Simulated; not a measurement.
Ti3Zn2O8: field gradients at two levels of theory

Cell: a Materials Project structure (computed, not necessarily an observed phase), taken as it stands.

```cif
data_Ti3Zn2O8
_symmetry_space_group_name_H-M 'R-3m:H'
_symmetry_Int_Tables_number 166
_cell_length_a 6.0133
_cell_length_b 6.0133
_cell_length_c 14.3853
_cell_angle_alpha 90.000
_cell_angle_beta 90.000
_cell_angle_gamma 120.000
loop_
_atom_site_label
_atom_site_type_symbol
_atom_site_symmetry_multiplicity
_atom_site_Wyckoff_symbol
_atom_site_fract_x
_atom_site_fract_y
_atom_site_fract_z
Ti Ti 9 d 0.3333 0.1667 0.1667
Zn Zn 6 c 0.0000 0.0000 0.6156
O6 O 18 h 0.8217 0.1783 0.4308
O9 O 6 c 0.0000 0.0000 0.2432
```

One atom of each set is listed; the run and its k-mesh use a cell of 13 atoms with edges of 5.92, 5.92, 5.92 Å.

First run. Method: Kohn–Sham DFT, PBE, plane waves and PAW, scalar-relativistic, 420 eV cutoff, Γ-centred 5×5×5 k-points, Fermi–Dirac smearing 0.02 eV.

```
site  V_zz (10²¹ V/m²)     η
  Ti              7.16  0.29
  Zn              1.46  0.00
  O6              4.79  0.80
  O9              2.94  0.00
```

Second run. The same atoms and settings, except that the functional is r2SCAN and the cutoff is 500 eV.

Q: What does the second run give?

A: 

| site | V_zz | η | change of V_zz |
| --- | --- | --- | --- |
| Ti | 7.12 | 0.26 | -0.04 |
| Zn | 1.53 | 0.00 | +0.07 |
| O6 | 4.68 | 0.93 | -0.11 |
| O9 | 2.64 | 0.00 | -0.30 |

The largest change of V_zz is on O9, from 2.94 to 2.64. In per cent, |V_zz| changes by -1 on Ti, +5 on Zn, -10 to -2 on O (all sites that start above 0.5).

For the second run: At this cell the r2SCAN pressure is -6 GPa, so with r2SCAN the cell would shrink if it were relaxed. The entry's cell may itself be off. With these PAW files V_zz is typically within 2 to 3 % of all-electron values, but misses above 10 % occur on Zn.

Time and hardware: of two timed runs behind this (inputs of 13 atoms), the shorter needed 22 s of wall time and the longer 46 s, on one thread of Arm Neoverse V1. Launch command: `dft run input.yaml --threads 1 --pin off --max-ram 2560MiB --backend cpu --events-out ev --progress --plain --runs-dir out`. The hosts were shared, and the program was a development build.
